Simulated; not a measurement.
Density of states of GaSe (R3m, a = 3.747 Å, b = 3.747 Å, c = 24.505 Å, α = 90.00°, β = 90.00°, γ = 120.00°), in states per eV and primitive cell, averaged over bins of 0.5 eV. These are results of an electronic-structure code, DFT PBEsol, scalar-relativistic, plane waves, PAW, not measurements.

Plane waves to 420 eV, a k mesh through Γ of 12×12×12 on the computed 4-atom cell and Gaussian smearing (0.02 eV); no spin polarisation.

The cell is relaxed at this level. The states (both spins) are summed by tetrahedra on a 18×18×18 mesh at the self-consistent density. Energies are bin centres; the table starts no lower than −8 eV and ends at 6 eV, or lower where the solved bands end.

The gap is 1.03 eV at this level, with the zero inside it.

```
E − E_F (eV) total Se 4p Ga 4p Ga 4s Se 4s
       -7.80   1.99   0.65   0.09   1.16   0.07
       -7.30   2.03   0.46   0.38   0.93   0.25
       -6.80   1.71   0.84   0.24   0.58   0.03
       -6.30   0.70   0.34   0.08   0.22   0.05
       -5.80   0.48   0.24   0.04   0.15   0.05
       -5.30   0.54   0.28   0.05   0.15   0.06
       -4.80   1.92   1.14   0.50   0.19   0.08
       -4.30   2.57   1.54   0.81   0.12   0.07
       -3.80   2.41   1.68   0.61   0.06   0.04
       -3.30   3.30   2.43   0.70   0.08   0.05
       -2.80   4.37   3.37   0.80   0.09   0.06
       -2.30   2.95   1.96   0.79   0.13   0.04
       -1.80   1.82   1.27   0.40   0.09   0.02
       -1.30   0.88   0.59   0.20   0.06   0.01
       -0.80   0.32   0.23   0.06   0.02   0.00
       -0.30   0.00   0.00   0.00   0.00   0.00
        0.20   0.00   0.00   0.00   0.00   0.00
        0.70   0.13   0.04   0.04   0.03   0.01
        1.20   1.54   0.48   0.58   0.28   0.09
        1.70   3.11   1.05   1.03   0.67   0.14
        2.20   2.99   1.02   0.68   1.01   0.11
        2.70   0.31   0.08   0.14   0.06   0.01
        3.20   2.51   0.43   1.45   0.12   0.13
        3.70   2.85   0.49   1.56   0.16   0.13
        4.20   4.68   0.93   2.57   0.24   0.13
        4.70   1.54   0.28   0.83   0.09   0.04
        5.20   0.98   0.14   0.59   0.06   0.02
        5.70   1.90   0.20   0.99   0.07   0.05
```

The columns after the total are the main Löwdin projections on the occupied valence shells of the potentials; 1 other is left out. The rest of the total lies in those, in shells that are empty in the free atom, which aren't projected, and between the atoms.

The cell holds layers, and where no dispersion correction was added their binding is poorly described.

Cost: 1 run of about 2.3 core-minutes, on Intel Xeon 6975P-C (Granite Rapids) (shared hosts).